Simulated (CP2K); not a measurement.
Wanted: the native input for a CP2K 2026.2 run.

```
Task                                   : band structure
Functional                             : LDA
Potentials or basis                    : GTH_POTENTIALS Pb GTH-PADE-q4, Hf GTH-PADE-q12, O GTH-PADE-q6; TZVP-MOLOPT-PBE-GTH basis
Density cutoff                         : 8163 eV
k mesh                                 : 7 × 7 × 7
Occupations                            : fermi-dirac, width 0.1 eV
Spin                                   : no spin polarisation
SCF solver                             : diagonalisation with k points
Quickstep method                       : GPW
EPS_DEFAULT                            : 1.0E-9
EPS_SCF                                : 1.0E-6
MAX_SCF                                : 100
SCF_GUESS                              : ATOMIC
k points reduced by the point group    : yes
Mesh centred on Gamma                  : yes
CHOLESKY                               : OFF
EPS_EIGVAL                             : 1.0E-7
MIXING METHOD                          : BROYDEN_MIXING
MIXING ALPHA                           : 0.4
NBUFFER                                : 8
NGRIDS                                 : 5
Basis sets                             : Pb TZVP-MOLOPT-PBE-GTH-q4, Hf TZVP-MOLOPT-PBE-GTH-q12, O TZVP-MOLOPT-PBE-GTH-q6
Potentials                             : Pb GTH-PADE-q4 of GTH_POTENTIALS, Hf GTH-PADE-q12 of GTH_POTENTIALS, O GTH-PADE-q6 of GTH_POTENTIALS
ADDED_MOS                              : [19]
Points a segment of the path (NPOINTS) : 6
Bands added on the path                : 2
MPI ranks                              : 3
REL_CUTOFF (Ry)                        : 60 Ry
MIXING BETA (1/bohr)                   : 1.5 1/bohr
CUTOFF of the grids                    : 600 Ry
```

HfPbO3:

```
Pb Hf O
1.0
     4.15548    0.00000    0.00000
     0.00000    4.15548    0.00000
     0.00000    0.00000    4.15548
Pb Hf O
1 1 3
Direct
  0.00000 0.00000 0.00000
  0.50000 0.50000 0.50000
  0.50000 0.50000 0.00000
  0.50000 0.00000 0.50000
  0.00000 0.50000 0.50000
```

The cell comes from a database or a generator and needn't be the stable form of this composition.

The input as run:

hfpbo3_bands.inp

```
&GLOBAL
  PROJECT hfpbo3_bands
  RUN_TYPE ENERGY_FORCE
  PRINT_LEVEL LOW
&END GLOBAL
&FORCE_EVAL
  METHOD QS
  STRESS_TENSOR ANALYTICAL
  &DFT
    BASIS_SET_FILE_NAME BASIS_MOLOPT_UZH
    POTENTIAL_FILE_NAME GTH_POTENTIALS
    &MGRID
      CUTOFF 600
      REL_CUTOFF 60
      NGRIDS 5
    &END MGRID
    &QS
      METHOD GPW
      EPS_DEFAULT 1.0E-9
    &END QS
    &KPOINTS
      SCHEME MONKHORST-PACK 7 7 7
      GAMMA_CENTERED T
      SYMMETRY T
      SYMMETRY_BACKEND SPGLIB
    &END KPOINTS
    &SCF
      SCF_GUESS ATOMIC
      EPS_SCF 1.0E-6
      MAX_SCF 100
      ADDED_MOS 19
      CHOLESKY OFF
      EPS_EIGVAL 1.0E-7
      &DIAGONALIZATION ON
        ALGORITHM STANDARD
      &END DIAGONALIZATION
      &MIXING ON
        METHOD BROYDEN_MIXING
        ALPHA 0.4
        BETA 1.5
        NBUFFER 8
      &END MIXING
      &SMEAR ON
        METHOD FERMI_DIRAC
        ELECTRONIC_TEMPERATURE 1160.45
      &END SMEAR
    &END SCF
    &XC
      &XC_FUNCTIONAL
        &LDA_X
        &END LDA_X
        &LDA_C_PW
        &END LDA_C_PW
      &END XC_FUNCTIONAL
    &END XC
    &PRINT
      &KPOINTS ON
      &END KPOINTS
      &MULLIKEN ON
      &END MULLIKEN
      &MO ON
        ENERGIES T
        OCCUPATION_NUMBERS T
        &EACH
          QS_SCF 0
        &END EACH
        ADD_LAST NUMERIC
      &END MO
      &BAND_STRUCTURE
        FILE_NAME bands.bs
        ADDED_MOS 2
        &KPOINT_SET
          UNITS B_VECTOR
          NPOINTS 6
          SPECIAL_POINT GAMMA 0.00000000 0.00000000 0.00000000
          SPECIAL_POINT X 0.00000000 0.50000000 0.00000000
          SPECIAL_POINT M 0.50000000 0.50000000 0.00000000
          SPECIAL_POINT GAMMA 0.00000000 0.00000000 0.00000000
          SPECIAL_POINT R 0.50000000 0.50000000 0.50000000
          SPECIAL_POINT X 0.00000000 0.50000000 0.00000000
        &END KPOINT_SET
        &KPOINT_SET
          UNITS B_VECTOR
          NPOINTS 6
          SPECIAL_POINT M 0.50000000 0.50000000 0.00000000
          SPECIAL_POINT R 0.50000000 0.50000000 0.50000000
        &END KPOINT_SET
      &END BAND_STRUCTURE
    &END PRINT
  &END DFT
  &SUBSYS
    &CELL
      A 4.1554810000 0.0000000000 0.0000000000
      B 0.0000000000 4.1554810000 0.0000000000
      C 0.0000000000 0.0000000000 4.1554810000
      PERIODIC XYZ
    &END CELL
    &COORD
      SCALED
      Pb  0.0000000000 0.0000000000 0.0000000000
      Hf  0.5000000000 0.5000000000 0.5000000000
      O   0.5000000000 0.5000000000 0.0000000000
      O   0.5000000000 0.0000000000 0.5000000000
      O   0.0000000000 0.5000000000 0.5000000000
    &END COORD
    &KIND Pb
      BASIS_SET TZVP-MOLOPT-PBE-GTH-q4
      POTENTIAL GTH-PADE-q4
    &END KIND
    &KIND Hf
      BASIS_SET TZVP-MOLOPT-PBE-GTH-q12
      POTENTIAL GTH-PADE-q12
    &END KIND
    &KIND O
      BASIS_SET TZVP-MOLOPT-PBE-GTH-q6
      POTENTIAL GTH-PADE-q6
    &END KIND
    &PRINT
      &ATOMIC_COORDINATES ON
      &END ATOMIC_COORDINATES
      &CELL ON
      &END CELL
      &SYMMETRY ON
      &END SYMMETRY
    &END PRINT
  &END SUBSYS
  &PRINT
    &FORCES ON
    &END FORCES
    &STRESS_TENSOR ON
    &END STRESS_TENSOR
  &END PRINT
&END FORCE_EVAL
```

Potentials or basis: GTH_POTENTIALS Pb GTH-PADE-q4, Hf GTH-PADE-q12, O GTH-PADE-q6; TZVP-MOLOPT-PBE-GTH basis.

Launch:

```sh
$ OMP_NUM_THREADS=1 mpirun -n 3 cp2k.psmp -i hfpbo3_bands.inp -o hfpbo3_bands.out
```

Results of the run:

| Item | Value |
| --- | --- |
| Pressure | -22.9 GPa |
| Band gap on the k mesh | 2.47 eV, indirect (least direct gap 2.66 eV) |
| Band gap along the path | 2.19 eV, indirect (least direct gap 2.27 eV) |
| Mulliken charges | Pb +2.98; Hf -1.45; O -0.51 e |

Caveat: Mulliken charges move with the basis; so large a pressure means that the cell lies far from this level's equilibrium, or that cutoff or potentials fall short; spin-orbit coupling is left out, which as a rule narrows the gap of such compounds by several tenths of an eV; the mesh misses the band edges, which the band path finds closer together; the basis of atomic orbitals isn't converged, which shifts pressures, moduli and gaps.

Run time: 25 s on 3 MPI ranks on AMD EPYC 7R43 64-Core Processor (Zen 3) (shared host).
